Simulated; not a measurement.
SrC$_{2}$: do energies and stresses tell the same story?

Level of theory: DFT r2SCAN, scalar-relativistic, plane waves, PAW.

Plane waves to 500 eV, a k mesh through Γ of 10×10×10 on the computed 3-atom cell and Gaussian smearing (0.02 eV); no spin polarisation.

Relaxed cell: I4/mmm, a = 4.101 Å, b = 4.101 Å, c = 6.806 Å, α = 90.00°, β = 90.00°, γ = 90.00°, 3 atoms in the primitive cell. Whether it is the stable form of this composition wasn't checked.

Energies at zero smearing and pressures from the stress tensor, at volumes with shape and atoms relaxed:
```csv
V (Å³/atom),E − E(first) (meV/atom),P (GPa)
16.786,0.00,8.62
17.359,-25.81,5.91
17.931,-42.69,3.61
18.503,-52.00,1.66
19.075,-54.88,0.00
19.648,-52.29,-1.41
20.220,-45.08,-2.60
20.983,-29.45,-3.91
```

Q: Check P = −dE/dV between neighbouring volumes, and get the bulk modulus from the pressures alone.

A: With 1 eV/Å³ = 160.2 GPa:
| middle V (Å³/atom) | −ΔE/ΔV (GPa) | mean P (GPa) |
| --- | --- | --- |
| 17.072 | 7.226 | 7.264 |
| 17.645 | 4.727 | 4.759 |
| 18.217 | 2.606 | 2.634 |
| 18.789 | 0.806 | 0.829 |
| 19.362 | -0.724 | -0.703 |
| 19.934 | -2.021 | -2.004 |
| 20.601 | -3.281 | -3.255 |

The two differ by 0.04 GPa at most. The mean of two end pressures misses the average over a step by about ΔV² P″/12, up to 0.04 GPa here; with that taken off 0.00 GPa remains. Around V = 19.075 Å³/atom, the two neighbours give B = −V ΔP/ΔV = 19.075 × 3.07 / 1.145 = 51.1 GPa, against B0 = 50.8 GPa from the Birch–Murnaghan fit of the energies.

Wall times with 3 atoms in the input, where recorded: r2SCAN cell relaxation, 42 s; r2SCAN fixed-volume relaxation (7 runs), 38 to 61 s each; r2SCAN single point, 63 s. They ran on one thread of Intel Xeon Platinum 8488C (Sapphire Rapids). Launch command: `dft run input.yaml --threads 1 --pin off --max-ram 2560MiB --backend cpu --events-out ev --progress --plain --runs-dir out`. Each time covers all that its run computed. The hosts were shared, so the times are rough. The program was a development build.
